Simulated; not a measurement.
All-electron card of SrSnO3

```
Sr Sn O
1.0
     4.02540    0.00000    0.00000
     0.00000    4.02540    0.00000
     0.00000    0.00000    4.02540
Sr Sn O
1 1 3
Direct
  0.50000 0.50000 0.50000
  0.00000 0.00000 0.00000
  0.50000 0.00000 0.00000
  0.00000 0.50000 0.00000
  0.00000 0.00000 0.50000
```

Atoms are numbered in the order listed.

The cell comes from COD entry 1538368, which wasn't checked; take it as a given geometry. It is an old determination, and later ones may differ.

No spin–orbit coupling, which matters for the heavy atoms here.

Methods: DFT, PBE, all-electron LAPW, scalar-relativistic; DFT, PBE, PAW with the program's default frozen-core files, scalar-relativistic; DFT, PBE, all-electron PAW with datasets made for the crystal, scalar-relativistic.

For LAPW: a Γ-centred 6×6×6 k mesh, Fermi–Dirac smearing of 0.01 eV, basis error target 1 meV/atom, no spin polarisation. PAW takes a cutoff of 420 eV at this cell. The crystal-made all-electron datasets (AE datasets) take a cutoff of 500 eV at this cell. The runs share mesh, smearing and spin set-up. Values come from LAPW unless marked.

Spin–orbit coupling is left out, which moves gradients at and beside heavy atoms by some per cent and at worst by a factor of two.

```json
{
  "Field gradients Vzz (crystal-made datasets)": "Sr1 0 (under 0.004), Sn2 0 (under 0.004), O3 8.52 (η = 0.00) in 10²¹ V/m²",
  "Volume per atom": "13.05 Å³"
}
```

Task: Give the computed value. Löwdin charges (with 0.39 e of the cell spilling out of the atomic basis, so their sizes and signs hang on that basis).

Result: Sr1 1.79, Sn2 1.54, O3 -0.98 e.

Task: Predict this quantity. Bader charges (from the PAW run).

Result: Sr1 +1.59, Sn2 +2.53, O3 -1.37 e.

Task: Predict this quantity. Smallest direct gap on the path.

Result: 2.64 eV.

Task: Band gap: what does the calculation give?

Result: 1.80 eV, indirect from R (0.5, 0.5, 0.5) to Γ.

Task: Pressure at this cell: what does the calculation give?

Result: 9.83 GPa.

Cost: 3 timed runs behind this (inputs of 5 atoms) took 26 to 56 s of wall time each, on 2 threads (processor not recorded). The program was a development build.
